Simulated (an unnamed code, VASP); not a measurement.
# GaAs: VASP beside the unnamed code, part 3 of 3

Wanted: the spread between two codes on one cell, functional and k mesh. The cell is taken from a series of runs on this material, whose earlier steps may have relaxed, scaled, displaced or heated it; both programs get it as it stands.

VASP 6.6.1 and the unnamed code.

So far. Step 3 (VASP: single point, r2SCAN, spin-orbit coupling, pair 1): The run ends at a pressure of -1.18 GPa, with forces up to 0.0040 eV/Å.

### 6. VASP: single point, r2SCAN, spin-orbit coupling, pair 2

Level of this step: r2SCAN, spin-orbit coupling; plane waves and PAW (Ga_d, As) (VASP).

The same cell, functional, mesh and smearing now go to VASP, with its own data sets.

File INCAR:

```
SYSTEM = GaAs
PREC = Accurate
ENCUT = 440
EDIFF = 1E-06
NELM = 200
ISMEAR = 0
SIGMA = 0.01
LREAL = .FALSE.
ALGO = Normal
METAGGA = R2SCAN
LASPH = .TRUE.
LNONCOLLINEAR = .TRUE.
MAGMOM = 0 0 0 0 0 0
NBANDS = 30
GGA_COMPAT = .FALSE.
LSORBIT = .TRUE.
LORBIT = 11
LWAVE = .FALSE.
LCHARG = .FALSE.
ISIF = 2
EFERMI = MIDGAP
LMIXTAU = .TRUE.
KPAR = 2
```

File POSCAR:

```
GaAs
1.0
   -0.0400834493      2.8348799532      2.8348799532
    2.8348799532     -0.0400834493      2.8348799532
    2.8348799532      2.8348799532     -0.0400834493
Ga As
1 1
Direct
    0.0008695393      0.0008695393      0.0008695393
    0.7491304607      0.7491304607      0.7491304607
```

File KPOINTS:

```
Automatic mesh
0
Gamma
6 6 6
0 0 0
```

PAW data sets: Ga_d and As (PBE family, release 64).

Run with:

```bash
$ mpirun -np 2 vasp_ncl
```

Numbers of over 12 decimals in the logs are rounded to 6 here.

Output:

```text
[banner, memory and clock lines left out]
running    2 mpi-ranks, on    1 nodes
[...]
[... a notice as in an earlier step ...]

 LDA part: xc-table for (None), standard interpolation
 POSCAR, INCAR and KPOINTS ok, starting setup
[...]
entering main loop
       N       E                     dE             d eps       ncg     rms          rms(c)
DAV:   1     0.105057138027E+03    0.10506E+03   -0.78224E+03  3684   0.156E+03
DAV:   2    -0.127168242176E+02   -0.11777E+03   -0.11140E+03  3528   0.416E+02
DAV:   3    -0.286065885825E+02   -0.15890E+02   -0.15684E+02  3942   0.111E+02
DAV:   4    -0.291271411760E+02   -0.52055E+00   -0.51964E+00  3950   0.221E+01
[...]
DAV:  17    -0.270421118572E+02   -0.69417E-05   -0.48208E-06  3530   0.257E-02    0.127E-03
DAV:  18    -0.270421152993E+02   -0.34421E-05   -0.73774E-07  3294   0.101E-02    0.129E-03
DAV:  19    -0.270421152645E+02    0.34755E-07   -0.41256E-08  2262   0.224E-03
   1 F= -.27042115E+02 E0= -.27042115E+02  d E =0.000000E+00  mag=     0.0000     0.0000     0.0000
```

OUTCAR, selected parts (step 6):

```text
  Total       -0.4630356     -0.4630356     -0.4630356      0.2382360      0.2382360      0.2382360
  in kB      -15.9432500    -15.9432500    -15.9432500      8.2029485      8.2029485      8.2029485
  external PRESSURE =     -15.9432500 kB  Pullay stress =       0.0000000 kB

 POSITION                                       TOTAL-FORCE (eV/Angst)
 -----------------------------------------------------------------------------------
      0.00490      0.00490      0.00490        -0.002902     -0.002902     -0.002902
      4.21736      4.21736      4.21736         0.002902      0.002902      0.002902
 -----------------------------------------------------------------------------------
    total drift:                               -0.008185     -0.008185     -0.008185

  FREE ENERGIE OF THE ION-ELECTRON SYSTEM (eV)
  ---------------------------------------------------
  free  energy   TOTEN  =       -27.0421152645 eV

  energy  without entropy=      -27.0421152645  energy(sigma->0) =      -27.04211526

 magnetization (x)
# of ion       s       p       d       tot
------------------------------------------
    1       -0.000   0.000  -0.000  -0.000
    2        0.000   0.000   0.000   0.000
--------------------------------------------------
tot         -0.000   0.000  -0.000   0.000

 magnetization (y)
# of ion       s       p       d       tot
------------------------------------------
    1        0.000   0.000   0.000   0.000
    2        0.000   0.000   0.000   0.000
--------------------------------------------------
tot          0.000   0.000   0.000   0.000

 magnetization (z)
# of ion       s       p       d       tot
------------------------------------------
    1       -0.000  -0.000   0.000  -0.000
    2        0.000   0.000   0.000   0.000
--------------------------------------------------
tot         -0.000  -0.000   0.000  -0.000

[... 1 part as in an earlier step ...]

[... 2 further parts left out ...]
[key lines of the parts left out:]
E-fermi :   3.8684
```

The run ends at a pressure of -1.59 GPa, with forces up to 0.0050 eV/Å.

### 7. Differences

What differs besides the data sets and the points named for the pairs above, as far as they apply: the data sets hold 28 valence electrons in the unnamed code (on its PAW fully relativistic soft_1 files) and 18 in VASP. Total energies have different zeros and are not compared.

Both answers:

| quantity | unnamed code | VASP | difference |
| --- | --- | --- | --- |
| gap on the k mesh (eV) | 0.613 | 0.587 | +0.026 |

A gap on the mesh is an upper bound, since the band edges may lie between its points.

### 8. The unnamed code: single point, r2SCAN, spin-orbit coupling, pair 3

A single point takes one fixed geometry, so differences don't come from the geometry; what else differs is listed under the comparison. The cell compared in this pair holds 46.90 Å³, against 46.53 Å³ for the pair before.

The cell is taken from a series of runs on this material, whose earlier steps may have relaxed, scaled, displaced or heated it; both programs get it as it stands.

File input.yaml:

```yaml
crystal:
  lattice:
    - [-0.0533625276, 2.8357632563, 2.8357632563]
    - [2.8357632563, -0.0533625276, 2.8357632563]
    - [2.8357632563, 2.8357632563, -0.0533625276]
  atoms:
    - { symbol: Ga, position: [0.0011529821, 0.0011529821, 0.0011529821] }
    - { symbol: As, position: [0.7488470179, 0.7488470179, 0.7488470179] }
kpoints:
  mp_grid: { grid: [6, 6, 6] }
hamiltonian:
  xc: r2scan
  pseudopotentials: { kind: paw_fr, paw: { folder: soft_1 } }
scf:
  occupations: { method: gaussian, width: 0.01 }
  n_extra_bands: 16
output:
  eigenvalues: true
  eigenstates:
    kpoints:
      - [0.0, 0.0, 0.0]
      - [-6.7943e-05, 0.003610606, 0.003610606]
      - [0.003610606, -6.7943e-05, 0.003610606]
      - [0.003610606, 0.003610606, -6.7943e-05]
      - [0.002505041, 0.002505041, 0.005106168]
      - [-0.002601127, 0.002601127, 0.0]
      - [0.002505041, 0.005106168, 0.002505041]
      - [-0.002601127, 0.0, 0.002601127]
      - [0.005106168, 0.002505041, 0.002505041]
      - [0.0, -0.002601127, 0.002601127]
      - [0.004129942, 0.004129942, 0.004129942]
      - [-3.9227e-05, -3.9227e-05, 0.004208396]
      - [-3.9227e-05, 0.004208396, -3.9227e-05]
      - [0.004208396, -3.9227e-05, -3.9227e-05]
      - [6.7943e-05, -0.003610606, -0.003610606]
      - [-0.003610606, 6.7943e-05, -0.003610606]
      - [-0.003610606, -0.003610606, 6.7943e-05]
      - [-0.002505041, -0.002505041, -0.005106168]
      - [0.002601127, -0.002601127, 0.0]
      - [-0.002505041, -0.005106168, -0.002505041]
      - [0.002601127, 0.0, -0.002601127]
      - [-0.005106168, -0.002505041, -0.002505041]
      - [0.0, 0.002601127, -0.002601127]
      - [-0.004129942, -0.004129942, -0.004129942]
      - [3.9227e-05, 3.9227e-05, -0.004208396]
      - [3.9227e-05, -0.004208396, 3.9227e-05]
      - [-0.004208396, 3.9227e-05, 3.9227e-05]
      - [-0.000254787, 0.013539772, 0.013539772]
      - [0.013539772, -0.000254787, 0.013539772]
      - [0.013539772, 0.013539772, -0.000254787]
      - [0.009393903, 0.009393903, 0.019148129]
      - [-0.009754227, 0.009754227, 0.0]
      - [0.009393903, 0.019148129, 0.009393903]
      - [-0.009754227, 0.0, 0.009754227]
      - [0.019148129, 0.009393903, 0.009393903]
      - [0.0, -0.009754227, 0.009754227]
      - [0.015487281, 0.015487281, 0.015487281]
      - [-0.000147102, -0.000147102, 0.015781484]
      - [-0.000147102, 0.015781484, -0.000147102]
      - [0.015781484, -0.000147102, -0.000147102]
      - [0.000254787, -0.013539772, -0.013539772]
      - [-0.013539772, 0.000254787, -0.013539772]
      - [-0.013539772, -0.013539772, 0.000254787]
      - [-0.009393903, -0.009393903, -0.019148129]
      - [0.009754227, -0.009754227, 0.0]
      - [-0.009393903, -0.019148129, -0.009393903]
      - [0.009754227, 0.0, -0.009754227]
      - [-0.019148129, -0.009393903, -0.009393903]
      - [0.0, 0.009754227, -0.009754227]
      - [-0.015487281, -0.015487281, -0.015487281]
      - [0.000147102, 0.000147102, -0.015781484]
      - [0.000147102, -0.015781484, 0.000147102]
      - [-0.015781484, 0.000147102, 0.000147102]
      - [0.0, 0.5, 0.0]
      - [-6.7943e-05, 0.503610606, 0.003610606]
      - [0.003610606, 0.499932057, 0.003610606]
      - [0.003610606, 0.503610606, -6.7943e-05]
      - [0.002505041, 0.502505041, 0.005106168]
      - [-0.002601127, 0.502601127, 0.0]
      - [0.002505041, 0.505106168, 0.002505041]
      - [-0.002601127, 0.5, 0.002601127]
      - [0.005106168, 0.502505041, 0.002505041]
      - [0.0, 0.497398873, 0.002601127]
      - [0.004129942, 0.504129942, 0.004129942]
      - [-3.9227e-05, 0.499960773, 0.004208396]
      - [-3.9227e-05, 0.504208396, -3.9227e-05]
      - [0.004208396, 0.499960773, -3.9227e-05]
      - [6.7943e-05, 0.496389394, -0.003610606]
      - [-0.003610606, 0.500067943, -0.003610606]
      - [-0.003610606, 0.496389394, 6.7943e-05]
      - [-0.002505041, 0.497494959, -0.005106168]
      - [0.002601127, 0.497398873, 0.0]
      - [-0.002505041, 0.494893832, -0.002505041]
      - [0.002601127, 0.5, -0.002601127]
      - [-0.005106168, 0.497494959, -0.002505041]
      - [0.0, 0.502601127, -0.002601127]
      - [-0.004129942, 0.495870058, -0.004129942]
      - [3.9227e-05, 0.500039227, -0.004208396]
      - [3.9227e-05, 0.495791604, 3.9227e-05]
      - [-0.004208396, 0.500039227, 3.9227e-05]
      - [-0.000254787, 0.513539772, 0.013539772]
      - [0.013539772, 0.499745213, 0.013539772]
      - [0.013539772, 0.513539772, -0.000254787]
      - [0.009393903, 0.509393903, 0.019148129]
      - [-0.009754227, 0.509754227, 0.0]
      - [0.009393903, 0.519148129, 0.009393903]
      - [-0.009754227, 0.5, 0.009754227]
      - [0.019148129, 0.509393903, 0.009393903]
      - [0.0, 0.490245773, 0.009754227]
      - [0.015487281, 0.515487281, 0.015487281]
      - [-0.000147102, 0.499852898, 0.015781484]
      - [-0.000147102, 0.515781484, -0.000147102]
      - [0.015781484, 0.499852898, -0.000147102]
      - [0.000254787, 0.486460228, -0.013539772]
      - [-0.013539772, 0.500254787, -0.013539772]
      - [-0.013539772, 0.486460228, 0.000254787]
      - [-0.009393903, 0.490606097, -0.019148129]
      - [0.009754227, 0.490245773, 0.0]
      - [-0.009393903, 0.480851871, -0.009393903]
      - [0.009754227, 0.5, -0.009754227]
      - [-0.019148129, 0.490606097, -0.009393903]
      - [0.0, 0.509754227, -0.009754227]
      - [-0.015487281, 0.484512719, -0.015487281]
      - [0.000147102, 0.500147102, -0.015781484]
      - [0.000147102, 0.484218516, 0.000147102]
      - [-0.015781484, 0.500147102, 0.000147102]
      - [0.5, 0.5, 0.5]
      - [0.499932057, 0.503610606, 0.503610606]
      - [0.503610606, 0.499932057, 0.503610606]
      - [0.503610606, 0.503610606, 0.499932057]
      - [0.502505041, 0.502505041, 0.505106168]
      - [0.497398873, 0.502601127, 0.5]
      - [0.502505041, 0.505106168, 0.502505041]
      - [0.497398873, 0.5, 0.502601127]
      - [0.505106168, 0.502505041, 0.502505041]
      - [0.5, 0.497398873, 0.502601127]
      - [0.504129942, 0.504129942, 0.504129942]
      - [0.499960773, 0.499960773, 0.504208396]
      - [0.499960773, 0.504208396, 0.499960773]
      - [0.504208396, 0.499960773, 0.499960773]
      - [0.500067943, 0.496389394, 0.496389394]
      - [0.496389394, 0.500067943, 0.496389394]
      - [0.496389394, 0.496389394, 0.500067943]
      - [0.497494959, 0.497494959, 0.494893832]
      - [0.502601127, 0.497398873, 0.5]
      - [0.497494959, 0.494893832, 0.497494959]
      - [0.502601127, 0.5, 0.497398873]
      - [0.494893832, 0.497494959, 0.497494959]
      - [0.5, 0.502601127, 0.497398873]
      - [0.495870058, 0.495870058, 0.495870058]
      - [0.500039227, 0.500039227, 0.495791604]
      - [0.500039227, 0.495791604, 0.500039227]
      - [0.495791604, 0.500039227, 0.500039227]
      - [0.499745213, 0.513539772, 0.513539772]
      - [0.513539772, 0.499745213, 0.513539772]
      - [0.513539772, 0.513539772, 0.499745213]
      - [0.509393903, 0.509393903, 0.519148129]
      - [0.490245773, 0.509754227, 0.5]
      - [0.509393903, 0.519148129, 0.509393903]
      - [0.490245773, 0.5, 0.509754227]
      - [0.519148129, 0.509393903, 0.509393903]
      - [0.5, 0.490245773, 0.509754227]
      - [0.515487281, 0.515487281, 0.515487281]
      - [0.499852898, 0.499852898, 0.515781484]
      - [0.499852898, 0.515781484, 0.499852898]
      - [0.515781484, 0.499852898, 0.499852898]
      - [0.500254787, 0.486460228, 0.486460228]
      - [0.486460228, 0.500254787, 0.486460228]
      - [0.486460228, 0.486460228, 0.500254787]
      - [0.490606097, 0.490606097, 0.480851871]
      - [0.509754227, 0.490245773, 0.5]
      - [0.490606097, 0.480851871, 0.490606097]
      - [0.509754227, 0.5, 0.490245773]
      - [0.480851871, 0.490606097, 0.490606097]
      - [0.5, 0.509754227, 0.490245773]
      - [0.484512719, 0.484512719, 0.484512719]
      - [0.500147102, 0.500147102, 0.484218516]
      - [0.500147102, 0.484218516, 0.500147102]
      - [0.484218516, 0.500147102, 0.500147102]
      - [0.0, 0.0, 0.0]
      - [-6.7943e-05, 0.003610606, 0.003610606]
      - [0.003610606, -6.7943e-05, 0.003610606]
      - [0.003610606, 0.003610606, -6.7943e-05]
      - [0.002505041, 0.002505041, 0.005106168]
      - [-0.002601127, 0.002601127, 0.0]
      - [0.002505041, 0.005106168, 0.002505041]
      - [-0.002601127, 0.0, 0.002601127]
      - [0.005106168, 0.002505041, 0.002505041]
      - [0.0, -0.002601127, 0.002601127]
      - [0.004129942, 0.004129942, 0.004129942]
      - [-3.9227e-05, -3.9227e-05, 0.004208396]
      - [-3.9227e-05, 0.004208396, -3.9227e-05]
      - [0.004208396, -3.9227e-05, -3.9227e-05]
      - [6.7943e-05, -0.003610606, -0.003610606]
      - [-0.003610606, 6.7943e-05, -0.003610606]
      - [-0.003610606, -0.003610606, 6.7943e-05]
      - [-0.002505041, -0.002505041, -0.005106168]
      - [0.002601127, -0.002601127, 0.0]
      - [-0.002505041, -0.005106168, -0.002505041]
      - [0.002601127, 0.0, -0.002601127]
      - [-0.005106168, -0.002505041, -0.002505041]
      - [0.0, 0.002601127, -0.002601127]
      - [-0.004129942, -0.004129942, -0.004129942]
      - [3.9227e-05, 3.9227e-05, -0.004208396]
      - [3.9227e-05, -0.004208396, 3.9227e-05]
      - [-0.004208396, 3.9227e-05, 3.9227e-05]
      - [-0.000254787, 0.013539772, 0.013539772]
      - [0.013539772, -0.000254787, 0.013539772]
      - [0.013539772, 0.013539772, -0.000254787]
      - [0.009393903, 0.009393903, 0.019148129]
      - [-0.009754227, 0.009754227, 0.0]
      - [0.009393903, 0.019148129, 0.009393903]
      - [-0.009754227, 0.0, 0.009754227]
      - [0.019148129, 0.009393903, 0.009393903]
      - [0.0, -0.009754227, 0.009754227]
      - [0.015487281, 0.015487281, 0.015487281]
      - [-0.000147102, -0.000147102, 0.015781484]
      - [-0.000147102, 0.015781484, -0.000147102]
      - [0.015781484, -0.000147102, -0.000147102]
      - [0.000254787, -0.013539772, -0.013539772]
      - [-0.013539772, 0.000254787, -0.013539772]
      - [-0.013539772, -0.013539772, 0.000254787]
      - [-0.009393903, -0.009393903, -0.019148129]
      - [0.009754227, -0.009754227, 0.0]
      - [-0.009393903, -0.019148129, -0.009393903]
      - [0.009754227, 0.0, -0.009754227]
      - [-0.019148129, -0.009393903, -0.009393903]
      - [0.0, 0.009754227, -0.009754227]
      - [-0.015487281, -0.015487281, -0.015487281]
      - [0.000147102, 0.000147102, -0.015781484]
      - [0.000147102, -0.015781484, 0.000147102]
      - [-0.015781484, 0.000147102, 0.000147102]
magnetization:
  noncollinear: true
  spin_orbit: true
checkpoint:
  read: start.run
  write: ck
  compress: false
  write_wavefunctions: false
  write_every: 100000
```

Run with:

```bash
$ dft run input.yaml --threads 4 --pin off --max-ram 9216MiB --backend cpu --events-out ev --progress --plain --runs-dir out
```

Output:

```text
[...]
Crystal: 2 atoms, lattice volume = 46.895 Å³
Basis set: ecut = 500 eV, 1217 PW (Γ), exchange–correlation on 120×120×120 points (64 copies of the dense FFT grid, shifted against one another)
Bands: 44, of which v1, the nominal top of the filled ones, is band 28 counted from 1 (27 counted from 0)
Symmetry: 6 space group operations + 6 with time reversal
[...]
k-point 0: bands = [... 24 lower, 7.2367, 7.2367, 7.3708, 7.3708, 7.9026, 7.9026, 11.0548, 11.0548, ... 12 higher]
  k-point 1: bands = [... 24 lower, 6.7241, 6.7299, 6.9765, 6.9774, 9.0882, 9.0937, 11.6633, 11.6666, ... 12 higher]
  k-point 2: bands = [... 24 lower, 6.2069, 6.2090, 6.4343, 6.4357, 8.7474, 8.7498, 12.1642, 12.1643, ... 12 higher]
  k-point 31: bands = [... 24 lower, 5.8354, 5.8354, 6.0309, 6.0309, 8.1861, 8.1861, 12.0046, 12.0046, ... 12 higher]
[key lines of the parts left out:]
SCF converged after 3 iterations
Magnetization: |M| = 0.0000 μB,  M = (+0.0000, +0.0000, +0.0000) μB
Free energy (F): -8650.257041 eV
Fermi energy:    7.636750 eV
```

The job ended after 63 s (4 threads of Intel Xeon at 2.50GHz (Skylake/Cascade Lake), shared host; peak memory 0.96 GiB).

### 9. VASP: single point, r2SCAN, spin-orbit coupling, pair 3

The same cell, functional, mesh and smearing now go to VASP, with its own data sets.

INCAR is that of step 6.

File POSCAR:

```
GaAs
1.0
   -0.0533625276      2.8357632563      2.8357632563
    2.8357632563     -0.0533625276      2.8357632563
    2.8357632563      2.8357632563     -0.0533625276
Ga As
1 1
Direct
    0.0011529821      0.0011529821      0.0011529821
    0.7488470179      0.7488470179      0.7488470179
```

KPOINTS is that of step 6.

Run with:

```bash
$ mpirun -np 2 vasp_ncl
```

Output:

```text
[... set-up lines as in an earlier step ...]
 entering main loop
       N       E                     dE             d eps       ncg     rms          rms(c)
DAV:   1     0.103742575578E+03    0.10374E+03   -0.78772E+03  3788   0.156E+03
DAV:   2    -0.130463761936E+02   -0.11679E+03   -0.11054E+03  3552   0.412E+02
DAV:   3    -0.286184417032E+02   -0.15572E+02   -0.15385E+02  3980   0.110E+02
DAV:   4    -0.291234737337E+02   -0.50503E+00   -0.50417E+00  4078   0.220E+01
[...]
DAV:  17    -0.270343535746E+02   -0.84537E-05   -0.56984E-06  3582   0.269E-02    0.133E-03
DAV:  18    -0.270343566089E+02   -0.30343E-05   -0.69184E-07  3276   0.975E-03    0.138E-03
DAV:  19    -0.270343565810E+02    0.27938E-07   -0.47870E-08  2268   0.238E-03
   1 F= -.27034357E+02 E0= -.27034357E+02  d E =0.000000E+00  mag=     0.0000    -0.0000     0.0000
```

From OUTCAR (step 9):

```text
  Total       -0.6095290     -0.6095290     -0.6095290      0.3104912      0.3104912      0.3104912
  in kB      -20.8246462    -20.8246462    -20.8246462     10.6079769     10.6079769     10.6079769
  external PRESSURE =     -20.8246462 kB  Pullay stress =       0.0000000 kB

 POSITION                                       TOTAL-FORCE (eV/Angst)
 -----------------------------------------------------------------------------------
      0.00648      0.00648      0.00648        -0.003439     -0.003439     -0.003439
      4.20715      4.20715      4.20715         0.003439      0.003439      0.003439
 -----------------------------------------------------------------------------------
    total drift:                               -0.008847     -0.008847     -0.008847

  FREE ENERGIE OF THE ION-ELECTRON SYSTEM (eV)
  ---------------------------------------------------
  free  energy   TOTEN  =       -27.0343565810 eV

  energy  without entropy=      -27.0343565810  energy(sigma->0) =      -27.03435658

 magnetization (x)
# of ion       s       p       d       tot
------------------------------------------
    1       -0.000  -0.000   0.000  -0.000
    2       -0.000  -0.000   0.000  -0.000
--------------------------------------------------
tot         -0.000  -0.000   0.000  -0.000

 magnetization (y)
# of ion       s       p       d       tot
------------------------------------------
    1        0.000  -0.000  -0.000   0.000
    2        0.000   0.000   0.000   0.000
--------------------------------------------------
tot          0.000   0.000  -0.000   0.000

 magnetization (z)
# of ion       s       p       d       tot
------------------------------------------
    1       -0.000   0.000   0.000   0.000
    2       -0.000   0.000   0.000   0.000
--------------------------------------------------
tot         -0.000   0.000   0.000   0.000

[... 1 part as in an earlier step ...]

[... 2 further parts left out ...]
[key lines of the parts left out:]
E-fermi :   3.7723
```

The run ends at a pressure of -2.08 GPa, with forces up to 0.0060 eV/Å.

### 10. Side by side

What differs besides the data sets and the points named for the pairs above, as far as they apply: the data sets hold 28 valence electrons in the unnamed code (on its PAW fully relativistic soft_1 files) and 18 in VASP. Total energies have different zeros and are not compared.

Compared:

| quantity | unnamed code | VASP | difference |
| --- | --- | --- | --- |
| gap on the k mesh (eV) | 0.532 | 0.506 | +0.025 |

A gap on the mesh is an upper bound, since the band edges may lie between its points.

### 11. What came out

- difference in gap on the k mesh (single point, r2SCAN, spin-orbit coupling, pair 1): 0.025 eV
- difference in gap on the k mesh (single point, r2SCAN, spin-orbit coupling, pair 2): 0.026 eV
- difference in gap on the k mesh (single point, r2SCAN, spin-orbit coupling, pair 3): 0.025 eV

What this shows: The difference in gap on the k mesh is 0.026 eV (single point, r2SCAN, spin-orbit coupling, pair 2), within the 0.08 eV picked in this series as the mark of a large difference. The data sets hold unlike numbers of valence electrons (28 in the unnamed code and 18 in VASP), so part of the differences may come from the potentials. 1 further pair of this series is not shown here. How closely two codes agree says nothing of how well the functional describes the real material.

[Lines on the potential files, build, host, timing and source positions are cut from VASP's logs without a mark.]

[Logs are printed without paths, hosts, clocks, repeated set-up lines and the standing remarks that a program may print on its own settings, such as how far it seeks lower states.]

[Hosts, paths, dates, database ids (printed as entryN), source tags and the programs' standing remarks are cut or masked in the printed files.]

[VASP runs that did not converge can be left out without a line of their own.]
